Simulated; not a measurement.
# LiBeSb: input, output and frames of a trajectory

The calculation used an electronic-structure code, DFT PBE, scalar-relativistic, plane waves, PAW. The runs took a 420 eV cutoff, a shifted (0.5, 0.0, 0.0 steps) 2×3×3 mesh and Fermi–Dirac smearing (0.22 eV). The mesh is coarse. No spin polarisation.

18 atoms, starting at 1.10 times the perfect crystal's volume (space group P6_3mc, the cell as given, not relaxed at this level); Langevin thermostat at 2600 K (friction 0.05 fs⁻¹), fixed cell; 31 steps of 1.5 fs. The run is short and not equilibrated.

Self-consistency was reached.

Command:
```bash
dft run input.yaml --threads 4 --pin off --max-ram 5120MiB --backend cpu --events-out ev --progress --plain --runs-dir out
```

Input:
```yaml
crystal:
  lattice:
    - [0.0, 0.0, -6.9565356981]
    - [-6.4321377164, -3.713596442, 0.0]
    - [1.0e-10, 7.427192884, 0.0]
  atoms:
    - { symbol: Li, position: [0.841, 0.6666666667, 0.3333333333] }
    - { symbol: Li, position: [0.841, 0.0, 0.0] }
    - { symbol: Li, position: [0.841, 0.3333333333, 0.6666666667] }
    - { symbol: Li, position: [0.341, 0.6666666667, 0.3333333333] }
    - { symbol: Li, position: [0.341, 0.0, 0.0] }
    - { symbol: Li, position: [0.341, 0.3333333333, 0.6666666667] }
    - { symbol: Be, position: [0.0, 0.6666666667, 0.6666666667] }
    - { symbol: Be, position: [0.0, 1.0, 0.3333333333] }
    - { symbol: Be, position: [0.0, 0.3333333333, 1.0] }
    - { symbol: Be, position: [0.5, 0.3333333333, 0.3333333333] }
    - { symbol: Be, position: [0.5, 0.6666666667, 1.0] }
    - { symbol: Be, position: [0.5, 1.0, 0.6666666667] }
    - { symbol: Sb, position: [0.609, 0.6666666667, 0.6666666667] }
    - { symbol: Sb, position: [0.609, 1.0, 0.3333333333] }
    - { symbol: Sb, position: [0.609, 0.3333333333, 1.0] }
    - { symbol: Sb, position: [0.109, 0.3333333333, 0.3333333333] }
    - { symbol: Sb, position: [0.109, 0.6666666667, 1.0] }
    - { symbol: Sb, position: [0.109, 1.0, 0.6666666667] }
basis:
  ecutwfc: 420
kpoints:
  mp_grid: { grid: [2, 3, 3], shift: [0.5, 0.0, 0.0] }
hamiltonian:
  xc: pbe
scf:
  occupations: { method: fermi_dirac, width: 0.2241 }
  lower_state_search: "off"
  convergence: { dr2_threshold: 1.0e-07 }
output:
  forces: true
  stress: true
md:
  timestep: 1.5
  n_steps: 31
  ensemble: nvt_langevin
  temperature: 2600.0
  initial_velocities: maxwell_boltzmann
  seed: 88927
  friction: 0.05
```

Output (its end):
```
...
SCF converged after 6 iterations
Free energy (F): -40692.027874 eV
Harris-Foulkes:  -40692.027874 eV  (|F-HF|=8.33e-9)
Internal energy: -40691.816434 eV  (E = F + TS)
E sigma→0 (E₀):  -40691.922154 eV
Entropy (-TS):   -0.211440 eV (-11.747 meV/atom)
Fermi energy:    7.271358 eV
--- Per-component energies (eV) ---
  E_band       = -1651.699801
  E_kinetic    = 1489.620107
  E_local      = -11610.901086  (includes V_loc(G=0)·N_el)
  E_nonlocal   = 2010.497376
  E_hartree    = 5155.929216
  E_xc         = -1008.356368
  E_vxc        = -779.340967  (∫ρ·V_xc dr)
  E_paw        = -27947.324038  (= ΣΔE_a)
  E_vpaw       = -3073.433158  (= ΣTr[D̂ρ^β])
  E_aug_tail   = 0.000061  (compensation charges beyond the density's cutoff)
  E_ewald      = -8781.281703
  E_smearing   = -0.211440  (= −TS)
  E_closure    = 0.000000  (closes the sum)
  Σ components = -40692.027874   (vs F -40692.027874, Δ=0.00e0)
--- Forces (eV/Å), atoms counted from 1 ---
  atom   1  Li    -1.49772690     0.93802684    -0.85217028
  atom   2  Li     0.09668030     0.20185928     0.55437275
  atom   3  Li     1.78289389     0.76499651    -0.74695534
  atom   4  Li     0.46230040    -0.58296278    -0.77686042
  atom   5  Li    -0.50328326     0.15087360     0.17870515
  atom   6  Li    -0.47078687    -0.38825601    -0.26054882
  atom   7  Be     0.06019111    -0.90843079    -0.67148253
  atom   8  Be     1.34920517     0.58735168     1.05584001
  atom   9  Be    -1.31142625     0.34454206    -0.10777089
  atom  10  Be    -0.07878346     0.05419698     0.62166736
  atom  11  Be    -0.02514696     0.09771569    -2.09526570
  atom  12  Be     0.39789423     0.48654684    -1.47855288
  atom  13  Sb    -1.84084284    -1.37419821     1.54248526
  atom  14  Sb     0.81778508     0.18338440     0.15257936
  atom  15  Sb     1.79866431    -1.54081408     2.57493668
  atom  16  Sb    -0.77232887    -0.65591539    -0.68678440
  atom  17  Sb    -0.05260451     1.35286798    -0.04228857
  atom  18  Sb    -0.21259556     0.28828592     1.03816507
  max |Σ_I F_I| component: 8.90e-5 eV/Å
--- Stress (GPa, compression-positive) ---
        2.344673       0.727675      -0.119291
        0.727676      -0.820294      -0.915944
       -0.119291      -0.915944       0.686140
  P = ⅓ Tr σ = 0.7368 GPa (7.368 kbar)
--- MD trajectory: 31 steps, t = 0.0 → 46.5 fs ---
  final state: T = 2106.7 K   F+E_penalty+E_count = -40692.02787408 eV   E_kin = 4.901569 eV
```

Frames along the run (Å, eV/Å; dE is the potential energy from the first frame):

```xyz
18
Lattice="0.000 0.000 -6.957 -6.432 -3.714 0.000 0.000 7.427 0.000" Properties=species:S:1:pos:R:3:forces:R:3 pbc="T T T" time_fs=0.00 dE_eV=0.0000 T_K=2456
Li   -4.288    0.000   -5.850    0.000    0.000   -0.033
Li    0.000    0.000   -5.850    0.000    0.000   -0.033
Li   -2.144    3.714   -5.850    0.000    0.000   -0.033
Li   -4.288    0.000   -2.372    0.000    0.000   -0.033
Li    0.000    0.000   -2.372    0.000    0.000   -0.033
Li   -2.144    3.714   -2.372    0.000    0.000   -0.033
Be   -4.288    2.476    0.000    0.000    0.000    0.184
Be   -6.432   -1.238    0.000    0.000    0.000    0.184
Be   -2.144    6.189    0.000    0.000    0.000    0.184
Be   -2.144    1.238   -3.478    0.000    0.000    0.184
Be   -4.288    4.951   -3.478    0.000    0.000    0.184
Be   -6.432    1.238   -3.478    0.000    0.000    0.184
Sb   -4.288    2.476   -4.237    0.000    0.000   -0.152
Sb   -6.432   -1.238   -4.237    0.000    0.000   -0.152
Sb   -2.144    6.189   -4.237    0.000    0.000   -0.152
Sb   -2.144    1.238   -0.758    0.000    0.000   -0.152
Sb   -4.288    4.951   -0.758    0.000    0.000   -0.152
Sb   -6.432    1.238   -0.758    0.000    0.000   -0.152
18
Lattice="0.000 0.000 -6.957 -6.432 -3.714 0.000 0.000 7.427 0.000" Properties=species:S:1:pos:R:3:forces:R:3 pbc="T T T" time_fs=4.50 dE_eV=0.1795 T_K=2173
Li   -4.213    0.020   -5.759   -0.126    0.016   -0.094
Li   -0.015   -0.029   -5.884    0.040   -0.035   -0.038
Li   -2.150    3.670   -5.793   -0.086    0.089   -0.103
Li   -4.361    0.032   -2.317    0.143   -0.101   -0.022
Li    0.021   -0.006   -2.254   -0.010    0.021   -0.156
Li   -2.121    3.694   -2.379   -0.043    0.016   -0.002
Be   -4.228    2.379   -0.021   -0.243    0.397    0.261
Be   -6.466   -1.183    0.168    0.202   -0.192   -0.411
Be   -2.256    6.160    0.005    0.551    0.147    0.156
Be   -2.161    1.212   -3.529    0.081    0.119    0.350
Be   -4.263    4.964   -3.507   -0.139    0.016    0.305
Be   -6.411    1.190   -3.427   -0.105    0.367    0.042
Sb   -4.262    2.491   -4.214   -0.253   -0.130   -0.234
Sb   -6.452   -1.204   -4.245    0.135   -0.311    0.142
Sb   -2.173    6.204   -4.267    0.289   -0.176    0.071
Sb   -2.139    1.238   -0.784    0.130   -0.164    0.009
Sb   -4.264    4.922   -0.736   -0.353    0.004   -0.208
Sb   -6.418    1.234   -0.735   -0.213   -0.084   -0.069
18
Lattice="0.000 0.000 -6.957 -6.432 -3.714 0.000 0.000 7.427 0.000" Properties=species:S:1:pos:R:3:forces:R:3 pbc="T T T" time_fs=9.00 dE_eV=0.7720 T_K=2732
Li   -4.131    0.018   -5.736   -0.316    0.132   -0.081
Li    0.001   -0.009   -5.981    0.046   -0.148    0.055
Li   -2.145    3.593   -5.790   -0.266    0.280   -0.092
Li   -4.424   -0.003   -2.210    0.289   -0.103   -0.088
Li    0.016    0.006   -2.223   -0.009   -0.022   -0.244
Li   -2.096    3.701   -2.350   -0.087   -0.005    0.007
Be   -4.176    2.322   -0.085   -0.487    0.609    0.451
Be   -6.506   -1.145    0.362    0.399   -0.202   -1.537
Be   -2.336    6.182   -0.030    0.967    0.094    0.305
Be   -2.171    1.238   -3.629    0.110    0.033    0.601
Be   -4.225    4.979   -3.482   -0.248   -0.008    0.270
Be   -6.402    1.079   -3.439   -0.056    1.117    0.192
Sb   -4.238    2.511   -4.199   -0.531   -0.227   -0.292
Sb   -6.473   -1.186   -4.245    0.343   -0.754    0.785
Sb   -2.185    6.238   -4.291    0.473   -0.423    0.171
Sb   -2.125    1.230   -0.790    0.297   -0.164   -0.025
Sb   -4.251    4.890   -0.704   -0.546   -0.008   -0.376
Sb   -6.401    1.231   -0.707   -0.379   -0.201   -0.101
18
Lattice="0.000 0.000 -6.957 -6.432 -3.714 0.000 0.000 7.427 0.000" Properties=species:S:1:pos:R:3:forces:R:3 pbc="T T T" time_fs=12.00 dE_eV=1.3588 T_K=2252
Li   -4.070   -0.017   -5.728   -0.499    0.284   -0.106
Li   -0.001    0.021   -6.076    0.056   -0.279    0.151
Li   -2.162    3.537   -5.787   -0.296    0.371   -0.104
Li   -4.466   -0.047   -2.096    0.358   -0.085   -0.186
Li   -0.004    0.061   -2.289    0.003   -0.079   -0.243
Li   -2.042    3.703   -2.349   -0.183   -0.030    0.036
Be   -4.132    2.294   -0.150   -0.771    0.718    0.608
Be   -6.507   -1.150    0.459    0.446   -0.064   -2.386
Be   -2.358    6.188   -0.074    1.129    0.059    0.414
Be   -2.193    1.252   -3.702    0.202   -0.017    0.720
Be   -4.201    5.018   -3.443   -0.281   -0.167    0.198
Be   -6.410    1.020   -3.461    0.090    1.631    0.345
Sb   -4.220    2.528   -4.192   -0.777   -0.206   -0.300
Sb   -6.483   -1.182   -4.243    0.441   -1.063    1.339
Sb   -2.193    6.259   -4.303    0.649   -0.599    0.241
Sb   -2.112    1.228   -0.783    0.499   -0.244   -0.143
Sb   -4.246    4.863   -0.684   -0.559   -0.001   -0.501
Sb   -6.385    1.233   -0.699   -0.508   -0.227   -0.083
18
Lattice="0.000 0.000 -6.957 -6.432 -3.714 0.000 0.000 7.427 0.000" Properties=species:S:1:pos:R:3:forces:R:3 pbc="T T T" time_fs=16.50 dE_eV=2.1525 T_K=1996
Li   -3.990    0.002   -5.740   -0.679    0.388   -0.165
Li    0.022    0.031   -6.235    0.033   -0.431    0.297
Li   -2.160    3.521   -5.760   -0.329    0.437   -0.120
Li   -4.561   -0.001   -1.939    0.692   -0.333   -0.410
Li    0.011    0.106   -2.447   -0.076   -0.111   -0.129
Li   -1.974    3.737   -2.318   -0.282   -0.069    0.013
Be   -4.071    2.310   -0.211   -1.108    0.722    0.701
Be   -6.518   -1.192    0.571    0.505    0.105   -3.629
Be   -2.342    6.182   -0.104    1.138    0.063    0.472
Be   -2.232    1.287   -3.780    0.455   -0.182    0.825
Be   -4.214    5.090   -3.372   -0.119   -0.317    0.079
Be   -6.391    1.007   -3.503    0.131    1.883    0.430
Sb   -4.204    2.550   -4.165   -1.096   -0.016   -0.343
Sb   -6.492   -1.183   -4.235    0.525   -1.114    2.358
Sb   -2.203    6.289   -4.311    0.763   -0.766    0.364
Sb   -2.087    1.239   -0.764    0.748   -0.409   -0.282
Sb   -4.234    4.843   -0.653   -0.527    0.173   -0.651
Sb   -6.369    1.239   -0.701   -0.772   -0.022    0.189
18
Lattice="0.000 0.000 -6.957 -6.432 -3.714 0.000 0.000 7.427 0.000" Properties=species:S:1:pos:R:3:forces:R:3 pbc="T T T" time_fs=21.00 dE_eV=2.4937 T_K=2067
Li   -3.913    0.021   -5.761   -0.839    0.517   -0.256
Li    0.061    0.015   -6.387   -0.066   -0.402    0.438
Li   -2.161    3.472   -5.715   -0.293    0.493   -0.174
Li   -4.600    0.058   -1.866    1.026   -0.620   -0.646
Li    0.042    0.082   -2.603   -0.178   -0.076    0.007
Li   -1.970    3.804   -2.279   -0.266   -0.120   -0.034
Be   -4.091    2.407   -0.243   -0.671    0.153    0.673
Be   -6.511   -1.208    0.596    0.534    0.129   -3.766
Be   -2.308    6.173   -0.123    1.175    0.139    0.522
Be   -2.276    1.334   -3.806    0.917   -0.513    0.901
Be   -4.211    5.093   -3.353   -0.071   -0.213    0.083
Be   -6.388    1.056   -3.500    0.125    1.489    0.293
Sb   -4.177    2.582   -4.140   -1.610    0.150   -0.395
Sb   -6.493   -1.189   -4.225    0.569   -0.701    2.648
Sb   -2.221    6.310   -4.317    0.936   -0.810    0.522
Sb   -2.063    1.266   -0.746    0.449   -0.329   -0.342
Sb   -4.206    4.844   -0.617   -0.608    0.495   -0.885
Sb   -6.347    1.250   -0.708   -1.128    0.219    0.409
18
Lattice="0.000 0.000 -6.957 -6.432 -3.714 0.000 0.000 7.427 0.000" Properties=species:S:1:pos:R:3:forces:R:3 pbc="T T T" time_fs=25.50 dE_eV=2.6568 T_K=2216
Li   -3.832    0.046   -5.798   -1.020    0.607   -0.306
Li    0.076   -0.029   -6.463   -0.122   -0.171    0.532
Li   -2.208    3.446   -5.638   -0.045    0.538   -0.331
Li   -4.645    0.142   -1.855    1.490   -0.935   -0.874
Li    0.047    0.074   -2.749   -0.212   -0.017    0.110
Li   -1.964    3.899   -2.247   -0.331   -0.210   -0.092
Be   -4.146    2.437   -0.227   -0.129   -0.033    0.630
Be   -6.537   -1.176    0.529    0.607    0.086   -2.540
Be   -2.297    6.172   -0.173    1.342    0.230    0.622
Be   -2.311    1.376   -3.814    1.355   -0.815    0.956
Be   -4.210    5.171   -3.331   -0.113   -0.373    0.069
Be   -6.376    1.122   -3.423    0.074    1.020   -0.078
Sb   -4.149    2.626   -4.142   -2.232    0.272   -0.235
Sb   -6.488   -1.178   -4.209    0.550   -0.235    1.730
Sb   -2.239    6.329   -4.336    1.171   -0.757    0.761
Sb   -2.034    1.285   -0.720    0.010   -0.165   -0.545
Sb   -4.186    4.862   -0.589   -0.832    0.516   -1.079
Sb   -6.333    1.260   -0.717   -1.565    0.442    0.671
18
Lattice="0.000 0.000 -6.957 -6.432 -3.714 0.000 0.000 7.427 0.000" Properties=species:S:1:pos:R:3:forces:R:3 pbc="T T T" time_fs=30.00 dE_eV=2.8335 T_K=2152
Li   -3.784    0.085   -5.852   -1.053    0.567   -0.261
Li    0.042   -0.078   -6.477   -0.080    0.029    0.606
Li   -2.254    3.473   -5.534    0.413    0.584   -0.570
Li   -4.638    0.188   -1.811    1.818   -1.107   -1.049
Li    0.057    0.035   -2.793   -0.215    0.136    0.077
Li   -1.948    3.965   -2.194   -0.413   -0.326   -0.188
Be   -4.175    2.470   -0.152    0.134   -0.188    0.619
Be   -6.557   -1.191    0.389    0.683    0.220   -0.985
Be   -2.261    6.077   -0.175    1.454    0.642    0.753
Be   -2.326    1.404   -3.808    1.494   -0.946    0.955
Be   -4.166    5.259   -3.255   -0.364   -0.597   -0.113
Be   -6.366    1.159   -3.309    0.086    0.669   -0.601
Sb   -4.133    2.678   -4.150   -2.676    0.143    0.031
Sb   -6.502   -1.171   -4.206    0.673    0.039    0.818
Sb   -2.255    6.348   -4.365    1.347   -0.683    1.026
Sb   -2.026    1.295   -0.698   -0.299   -0.220   -0.814
Sb   -4.166    4.866   -0.568   -1.196    0.447   -1.193
Sb   -6.317    1.256   -0.716   -1.804    0.592    0.888
18
Lattice="0.000 0.000 -6.957 -6.432 -3.714 0.000 0.000 7.427 0.000" Properties=species:S:1:pos:R:3:forces:R:3 pbc="T T T" time_fs=34.50 dE_eV=3.1120 T_K=1485
Li   -3.714    0.123   -5.854   -1.174    0.582   -0.315
Li   -0.005   -0.115   -6.452   -0.042    0.174    0.673
Li   -2.356    3.485   -5.495    1.178    0.690   -0.822
Li   -4.546    0.191   -1.729    1.663   -0.951   -1.032
Li    0.123    0.008   -2.807   -0.292    0.264    0.076
Li   -1.906    4.015   -2.129   -0.600   -0.488   -0.284
Be   -4.216    2.543   -0.027    0.287   -0.686    0.522
Be   -6.576   -1.243    0.190    1.021    0.581    0.401
Be   -2.177    6.009   -0.125    0.983    0.661    0.734
Be   -2.320    1.394   -3.829    1.406   -0.771    0.949
Be   -4.125    5.273   -3.175   -0.451   -0.597   -0.388
Be   -6.401    1.202   -3.213    0.298    0.326   -1.144
Sb   -4.119    2.712   -4.159   -2.986   -0.209    0.460
Sb   -6.507   -1.175   -4.189    0.666    0.266    0.084
Sb   -2.254    6.360   -4.377    1.475   -0.881    1.341
Sb   -2.019    1.308   -0.684   -0.827   -0.400   -1.068
Sb   -4.153    4.860   -0.547   -1.096    0.796   -1.246
Sb   -6.310    1.251   -0.726   -1.509    0.643    1.060
18
Lattice="0.000 0.000 -6.957 -6.432 -3.714 0.000 0.000 7.427 0.000" Properties=species:S:1:pos:R:3:forces:R:3 pbc="T T T" time_fs=37.50 dE_eV=3.1711 T_K=1789
Li   -3.675    0.144   -5.819   -1.300    0.668   -0.457
Li   -0.015   -0.116   -6.446   -0.007    0.229    0.681
Li   -2.401    3.509   -5.502    1.519    0.740   -0.868
Li   -4.448    0.210   -1.689    1.424   -0.782   -0.943
Li    0.137   -0.001   -2.826   -0.341    0.256    0.083
Li   -1.895    4.019   -2.121   -0.669   -0.522   -0.296
Be   -4.212    2.552    0.075    0.202   -0.763    0.342
Be   -6.567   -1.227    0.080    1.130    0.560    0.794
Be   -2.120    5.995   -0.078    0.535    0.536    0.618
Be   -2.289    1.364   -3.813    1.115   -0.449    0.914
Be   -4.147    5.225   -3.110   -0.245   -0.378   -0.695
Be   -6.411    1.205   -3.168    0.398    0.217   -1.418
Sb   -4.106    2.722   -4.160   -2.895   -0.559    0.721
Sb   -6.505   -1.183   -4.184    0.670    0.356   -0.041
Sb   -2.252    6.364   -4.387    1.492   -1.214    1.684
Sb   -2.011    1.314   -0.685   -0.979   -0.479   -1.074
Sb   -4.150    4.847   -0.539   -0.853    0.964   -1.183
Sb   -6.303    1.242   -0.734   -1.195    0.622    1.139
18
Lattice="0.000 0.000 -6.957 -6.432 -3.714 0.000 0.000 7.427 0.000" Properties=species:S:1:pos:R:3:forces:R:3 pbc="T T T" time_fs=42.00 dE_eV=3.3149 T_K=2418
Li   -3.650    0.183   -5.712   -1.510    0.908   -0.808
Li   -0.010   -0.073   -6.387    0.114    0.236    0.629
Li   -2.455    3.589   -5.498    1.839    0.830   -0.846
Li   -4.325    0.283   -1.651    1.129   -0.635   -0.830
Li    0.136   -0.025   -2.855   -0.399    0.141    0.101
Li   -1.899    3.966   -2.101   -0.704   -0.500   -0.231
Be   -4.187    2.562    0.226   -0.006   -0.774   -0.117
Be   -6.553   -1.188   -0.015    1.157    0.434    0.985
Be   -1.958    5.999    0.030   -0.618    0.306    0.242
Be   -2.178    1.312   -3.736    0.223    0.118    0.767
Be   -4.184    5.150   -2.967   -0.043   -0.094   -1.361
Be   -6.442    1.119   -3.146    0.494    0.447   -1.470
Sb   -4.103    2.738   -4.163   -2.290   -1.245    1.160
Sb   -6.505   -1.188   -4.201    0.797    0.286    0.043
Sb   -2.255    6.359   -4.404    1.753   -1.670    2.269
Sb   -1.999    1.330   -0.676   -0.941   -0.582   -0.929
Sb   -4.166    4.826   -0.535   -0.240    1.236   -0.727
Sb   -6.295    1.241   -0.741   -0.755    0.557    1.123
18
Lattice="0.000 0.000 -6.957 -6.432 -3.714 0.000 0.000 7.427 0.000" Properties=species:S:1:pos:R:3:forces:R:3 pbc="T T T" time_fs=46.50 dE_eV=3.7618 T_K=2107
Li   -3.689    0.247   -5.623   -1.498    0.938   -0.852
Li    0.008    0.010   -6.305    0.097    0.202    0.554
Li   -2.435    3.674   -5.469    1.783    0.765   -0.747
Li   -4.161    0.399   -1.594    0.462   -0.583   -0.777
Li    0.135   -0.091   -2.918   -0.503    0.151    0.179
Li   -1.970    3.914   -2.035   -0.471   -0.388   -0.261
Be   -4.209    2.617    0.361    0.060   -0.908   -0.671
Be   -6.557   -1.192   -0.087    1.349    0.587    1.056
Be   -1.817    5.992    0.143   -1.311    0.345   -0.108
Be   -2.133    1.328   -3.663   -0.079    0.054    0.622
Be   -4.225    5.094   -2.849   -0.025    0.098   -2.095
Be   -6.443    1.034   -3.110    0.398    0.487   -1.479
Sb   -4.111    2.762   -4.177   -1.841   -1.374    1.542
Sb   -6.494   -1.198   -4.212    0.818    0.183    0.153
Sb   -2.264    6.357   -4.426    1.799   -1.541    2.575
Sb   -2.001    1.354   -0.665   -0.772   -0.656   -0.687
Sb   -4.186    4.810   -0.540   -0.053    1.353   -0.042
Sb   -6.296    1.249   -0.748   -0.213    0.288    1.038
```

Wall times with 18 atoms in the input: PBE single point, 3 s; PBE dynamics run, 94 s. They ran on 4 threads (processor not recorded). The times give a sense of scale, and aren't a controlled comparison. The program was a development build.
